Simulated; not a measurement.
**Property card for NbB**

The calculation used DFT r2SCAN, scalar-relativistic, plane waves, PAW.

Plane waves to 500 eV, a k mesh through Γ of 14×14×14 on the computed 4-atom cell and Gaussian smearing (0.10 eV); no spin polarisation.

The structure is relaxed at this level of theory with its symmetry kept. Whether it is the stable form of this composition wasn't checked.

The structure is orthorhombic, space group Cmcm (No. 63). Conventional cell: a = 3.299 Å, b = 8.743 Å, c = 3.167 Å, α = 90.00°, β = 90.00°, γ = 90.00°. Around Nb (site symmetry m2m) lie 7 B at 2.41 to 2.59 Å. B (site symmetry m2m) is surrounded by 2 B at 1.88 Å.

* Volume per atom: 11.42 Å³
* Formation energy from the elements' standard states (uncorrected): -0.851 eV/atom
* Generalised Kohn–Sham band gap: none (metal)
* Density of states at the Fermi level: 0.94 states/eV per cell
* Löwdin character within 0.5 eV of the Fermi level: Nb 4d 87 %, B 2p 10 %
* Bulk modulus: 272 GPa
* Its pressure derivative: 4.1
* Bader charges (e): Nb (2 in the cell) 1.08, B (2 in the cell) -1.08

Cost: 6 runs of about 12 core-minutes in all, on Intel Xeon 6975P-C (Granite Rapids) (shared hosts).